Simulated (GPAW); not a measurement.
Crystal: MgSe.

```
CELL_PARAMETERS angstrom
0.00000 2.96893 2.96893
2.96893 0.00000 2.96893
2.96893 2.96893 0.00000
ATOMIC_POSITIONS crystal
Se 0.75000 0.75000 0.75000
Mg 0.00000 0.00000 0.00000
```

The cell comes from a database or a generator and needn't be the stable form of this composition.

Program: GPAW 26.7.0. Alike in all runs: no spin polarisation; cell as given; k mesh 8 × 8 × 8; cutoff (eV) 800; smearing fermi-dirac 0.05 eV.

Problem. Order these runs on this cell by their band gap on the k mesh, lowest first.
A. level TB-mBJ; potentials or basis GPAW PAW data sets for LDA (gpaw-data 1.2.1), pw
B. level LDA; potentials or basis the program's PAW data sets (release 1.2.1) made for this functional, pw; band path GXWKGLUWLK,UX; band points 100
C. level r2SCAN; potentials or basis GPAW PAW data sets (gpaw-data 1.2.1), pw; band path GXWKGLUWLK,UX; band points 100

Solution. B (2.41 eV), C (3.36 eV), A (4.03 eV).

Caveats: a model potential gives levels but no total energy (some runs).

A k mesh can miss the band edges.

Wall-clock times with 2 atoms in the input: LDA band structure, 62 s; TB-mBJ single point, 65 s; r2SCAN band structure, 3.5 min. They ran on one thread of Intel Xeon Platinum 8488C (Sapphire Rapids). This isn't a like-for-like benchmark. The hosts were shared with other jobs.
